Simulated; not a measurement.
CO on a (100) slab of SiO2 (P3_221 (No. 154)), 14 planes, outer planes O (top) and O (bottom), 1 a cell of 26.7 Å², relaxed and still whole (its atoms last):

```xyz
20
Lattice="4.9153 0.0000 0.0000 0.0000 5.4221 0.0000 0.0000 0.0000 25.9269" Properties=species:S:1:pos:R:3 pbc="T T T"
O     3.5726    4.2280    8.0000
O     4.5766    1.1941    8.5796
Si    1.1456    1.8074    8.8179
Si    3.6032    0.0000    9.1063
O     2.1189    0.6133    9.3446
O     1.1150    3.0015    9.9242
O     4.1390    4.8088   10.5109
Si    0.1665    3.6147   11.0905
O     4.1390    2.4206   11.6701
O     1.1302    4.2052   12.2554
O     2.1531    1.1602   12.8353
Si    3.6277    1.7932   13.0783
Si    1.1747   -0.0246   13.3655
O     4.6167    0.6147   13.6098
O     3.5595    2.9904   14.1832
O     1.6924    4.7659   14.7699
Si    2.5337    3.4938   15.3551
O     1.9259    2.5501   16.4133
C     3.7763   -1.0187   16.5910
O     4.3262   -0.6594   17.5099
```

These are results of DFT PBE+D3(BJ), scalar-relativistic, plane waves, PAW, not measurements. Settings: cutoff 420 eV, Γ-centred mesh 3×3×1 on the computed 20-atom cell, Gaussian smearing of 0.05 eV; no spin polarisation. A dipole correction removes the field between periodic images along c.

It binds with 1.12 eV a molecule against the clean slab and the free molecule (no zero-point or thermal terms); its shortest contact is C–Si 1.98 Å. Take first-order desorption with no barrier to adsorption, no reaction on the face and an assumed prefactor of 10^13 s⁻¹.

Problem. How long does a molecule stay at 573 K?

Solution. τ = ν⁻¹·exp(E/k_BT) with k_BT = 0.0494 eV: E/k_BT = 22.7, so τ ≈ 7×10^-4 s. At about one hit a site a second (10⁻⁶ mbar) the coverage is near τ × 1 s⁻¹, so a layer needs roughly 1×10^-3 mbar.

Problem. Where does its peak lie in a desorption experiment heated at 2 K/s?

Solution. The peak obeys E/(k_B·T_p²) = (ν/β)·exp(−E/k_BT_p). Solving gives T_p ≈ 409 K (E/k_BT_p = 31.8). An error of 0.1 eV in E moves it by about 36 K, and larger molecules have larger prefactors, which lowers it.

Problem. Is this physisorption or chemisorption?

Solution. The tightest contact, C–Si 1.97 Å, is 1.06 times the sum of covalent radii, and deformation and lateral interaction add up to +0.19 eV. This is chemisorption.

The clean reference is an ideal cut relaxed in this small cell. Real faces with dangling bonds reconstruct or are passivated, and a lower clean face would weaken the binding, shorten τ and lower T_p.

The molecule may also break up before it leaves, which wasn't tried.

Wall times, where recorded: PBE+D3(BJ) cell relaxation (9 atoms), 8.6 s on 2 threads; PBE+D3(BJ) single point (3 runs, 2 to 20 atoms), 2.4 to 19 s each on 2 threads; PBE+D3(BJ) relaxation (5 runs, 2 to 20 atoms), 44 s to 18 min each on 1 to 2 threads. They ran on Arm Neoverse V2 or Intel Xeon Gold 6455B (Sapphire Rapids), where recorded. Launch command of the longest: `dft run input.yaml --threads 2 --pin off --max-ram 6144MiB --backend cpu --events-out ev --progress --plain --runs-dir out`. The times give a sense of scale, and aren't a controlled comparison. Some hosts were shared, and the program was a development build.
